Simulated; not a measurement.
# EuPtGe3 (I4mm): energies of magnetic orders

The task here is to estimate one member of a computed series from the others.

Computed with an electronic-structure code (DFT PBE+U (U_eff = 6 eV on Eu 4f), scalar-relativistic, plane waves, PAW, unless a step's input says otherwise).

**Starting point**

It takes space group I4mm (No. 107, tetragonal). The conventional cell has a = 4.528 Å, b = 4.528 Å, c = 10.194 Å, α = 90.00°, β = 90.00°, γ = 90.00°. Eu (site symmetry 4mm) is surrounded by 12 Ge at 3.35 to 3.46 Å and 5 Pt at 3.54 to 3.60 Å. Around Ge (site symmetry 4mm) lie 1 Pt at 2.48 Å and 4 Ge at 2.72 Å. Ge (site symmetry 2mm) has 2 Pt at 2.53 Å and 2 Ge at 2.72 Å as nearest neighbours. Pt (site symmetry 4mm) has 5 Ge at 2.48 to 2.53 Å as nearest neighbours.

As a file:

```xyz
5
Lattice="-2.2639 2.2639 5.0971 2.2639 -2.2639 5.0971 2.2639 2.2639 -5.0971" Properties=species:S:1:pos:R:3 pbc="T T T"
Eu    0.0000    0.0000    0.0011
Ge    0.0000    0.0000    4.1224
Ge    0.0000    2.2639    2.6202
Ge    2.2639    0.0000    2.6202
Pt    0.0000    0.0000    6.5981
```

This cell comes from an earlier session at PBE+U (U_eff = 6 eV on Eu 4f): 20.898 Å³/atom at -0.01 GPa, on a 12×12×12 mesh.

The first run:

Input file input.yaml:

```yaml
crystal:
  lattice:
    - [4.5277083972, 0.0, 0.0]
    - [0.0, 4.5277083972, 0.0]
    - [0.0, 0.0, 10.1942756776]
  atoms:
    - { symbol: Eu, position: [0.0, 0.0, 0.000106665], spin: 7.0 }
    - { symbol: Ge, position: [0.0, 0.0, 0.4043866083] }
    - { symbol: Ge, position: [0.0, 0.5, 0.25702269] }
    - { symbol: Ge, position: [0.5, 0.0, 0.25702269] }
    - { symbol: Pt, position: [0.0, 0.0, 0.6472313465] }
    - { symbol: Eu, position: [0.5, 0.5, 0.500106665], spin: 7.0 }
    - { symbol: Ge, position: [0.5, 0.5, 0.9043866083] }
    - { symbol: Ge, position: [0.5, 1.0, 0.75702269] }
    - { symbol: Ge, position: [1.0, 0.5, 0.75702269] }
    - { symbol: Pt, position: [0.5, 0.5, 1.1472313465] }
basis:
  ecutwfc: 420
  ecutrho_ratio: 4
kpoints:
  mp_grid: { grid: [3, 3, 2] }
hamiltonian:
  xc: pbe
  hubbard: { sites: [{ species: Eu, l: f, u_eff: 6.0 }] }
scf:
  occupations: { method: gaussian, width: 0.05 }
output:
  forces: true
  stress: true
  eigenvalues: true
  populations: true
  hubbard: { sites: [{ species: Eu, l: f }] }
magnetization:
  spin_polarized: true
```

Launch:

```bash
$ dft run input.yaml --threads 8 --pin off --max-ram 22528MiB --backend cpu --events-out ev --progress --plain --runs-dir out
```

Among the steps run: Coarse mesh, to find the state of the open shells; Ferromagnetic, larger cell; Antiferromagnetic, propagation vector (1, 1, 1); Antiferromagnetic, propagation vector (1/2, 1/2, 0); Antiferromagnetic, propagation vector (1/2, 0, 1/2).

One table of the session follows, with a row left open; its other results are not shown here.

| order | above the lowest (meV/atom) |
| --- | --- |
| ferromagnetic | ? |
| antiferromagnetic, propagation vector (1, 1, 1) | 0.0 |
| antiferromagnetic, propagation vector (1/2, 1/2, 0) | 0.4 |
| antiferromagnetic, propagation vector (1/2, 0, 1/2) | 0.3 |

Estimate the missing values for ferromagnetic.

**Answer.** above the lowest (meV/atom): 0.7. In the column «above the lowest (meV/atom)» it is the highest.

Limits of these values: Only these orders were tried, at zero temperature; the one found in experiment may not be among them. Warnings in the runs' records: filled band counts differ across k points, stability check not made.

Wall times, where recorded: PBE+U single point (12 runs, 10 atoms), 14 to 71 s each; PBE+U fixed-volume relaxation (5 atoms), 92 s; PBE+U cell relaxation (10 atoms), 2.3 min. They ran on 8 threads of Intel Xeon Platinum 8259CL (Skylake/Cascade Lake). Each time covers all that its run computed. The hosts were shared, and the program was a development build.
